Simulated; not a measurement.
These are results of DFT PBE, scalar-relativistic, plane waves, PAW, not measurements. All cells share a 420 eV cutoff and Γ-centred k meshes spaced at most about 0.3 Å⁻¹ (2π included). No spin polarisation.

All energies are static (0 K, no zero-point motion).

Compare these two cells of PbBrF, each relaxed at this level.

1.

```
Pb Br F
1.0
     4.15748    0.00000    0.00000
     0.00000    4.15748    0.00000
     0.00000    0.00000    8.39731
Pb Br F
2 2 2
Direct
  0.00000 0.50000 0.18014
  0.50000 0.00000 0.81986
  0.00000 0.50000 0.66374
  0.50000 0.00000 0.33626
  0.50000 0.50000 0.00000
  0.00000 0.00000 0.00000
```

2.

```
Pb Br F
1.0
     4.26431    0.00000    0.00000
    -2.13216    3.69300    0.00000
     0.00000    0.00000   10.37231
Pb Br F
2 2 2
Direct
  0.66667 0.33333 0.12271
  0.33333 0.66667 0.62271
  0.33333 0.66667 0.31002
  0.66667 0.33333 0.81002
  0.00000 0.00000 0.07491
  0.00000 0.00000 0.57491
```

Question: Which would you expect to be lower, and how large is the difference?

Answer: Cell 1 is lower, by 53 meV/atom. Cell 1 has space group P4/nmm (No. 129), 24.2 Å³/atom and a gap of 2.68 eV on its mesh; cell 2 has space group P6_3mc (No. 186), 27.2 Å³/atom and a gap of 3.24 eV. Counting Br or F atoms around Pb (for each partner element, those within 1.25 times its shortest distance or 1.15 times the sum of covalent radii, where it is the nearest in units of that sum or under 1.3; the shortest distance is added where it is long for a bond), cell 1 has Pb 8 from 2.6 Å and cell 2 has Pb 7. In cell 1, Pb has 4 F at 2.57 Å and 4 Br at 3.22 Å; around Br lie 4 Pb at 3.22 Å and 4 F at 3.51 Å; F is surrounded by 4 Pb at 2.57 Å, 4 F at 2.94 Å and 4 Br at 3.51 Å. In cell 2, around Pb lie 3 F at 2.51 Å and 4 Br at 3.14–3.24 Å; Br is surrounded by 4 Pb at 3.14–3.24 Å, 3 F at 3.47 Å and 3 F at 3.69 Å; F has 3 Pb at 2.51 Å, 3 Br at 3.47 Å and 3 Br at 3.69 Å. Origin: cell 1, reached from a cell as deposited in COD, among other starts; cell 2, invented.

Weakly bound directions are ill-defined at this level, which has no dispersion term (P4/nmm), and this can change margins and order among such cells. These runs have no spin–orbit coupling, which can matter for Pb. Kohn–Sham gaps at this level usually fall short of measured ones. The missing spin–orbit coupling can work the other way here. Cells relaxed within their symmetry can be saddle points.
